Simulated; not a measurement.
## GaP: equation of state with r2SCAN+D4

The system is GaP.

```xyz
4
Lattice="3.8417 0.0000 0.0000 -1.9209 3.3270 0.0000 0.0000 0.0000 6.3329" Properties=species:S:1:pos:R:3 pbc="T T T"
Ga    0.0000    2.2180    0.0003
Ga    1.9209    1.1090    3.1668
P     0.0000    2.2180    2.3682
P     1.9209    1.1090    5.5346
```

Measurements of this composition are mostly on another form, of space group No. 216.

| Item | Value |
| --- | --- |
| Program | unnamed code |
| Task | equation of state |
| Functional | r2SCAN |
| Dispersion | D4 |
| Potentials or basis | built-in PAW |
| Cutoff | 500 eV |
| Density cutoff | 2000 eV |
| k mesh | 8 × 8 × 4 |
| Occupations | fermi-dirac, width 0.05 eV |
| Spin | no spin polarisation |

```yaml
Equilibrium_volume: 20.02 Å³/atom
Bulk_modulus_at_fixed_shape_and_positions: 90 GPa
Pressure_derivative_of_the_bulk_modulus: 4.4
```

Energy against volume, from the lowest point:
```
volume (Å³/atom)  energy (meV/atom)
          19.022              14.72
          19.427               4.66
          19.831               0.00
          20.236               0.19
          20.641               4.73
          21.046              13.16
          21.450              25.09
```

All runs of the series together: 47 s on 2 threads of Arm Neoverse V1, on a shared host.

Caveat: the cell was scaled at fixed shape and fractional positions, which overstates the stiffness of a crystal with free parameters, most of all of layers and chains; the PAW data sets were made with another functional, which shifts forces and pressure a little.
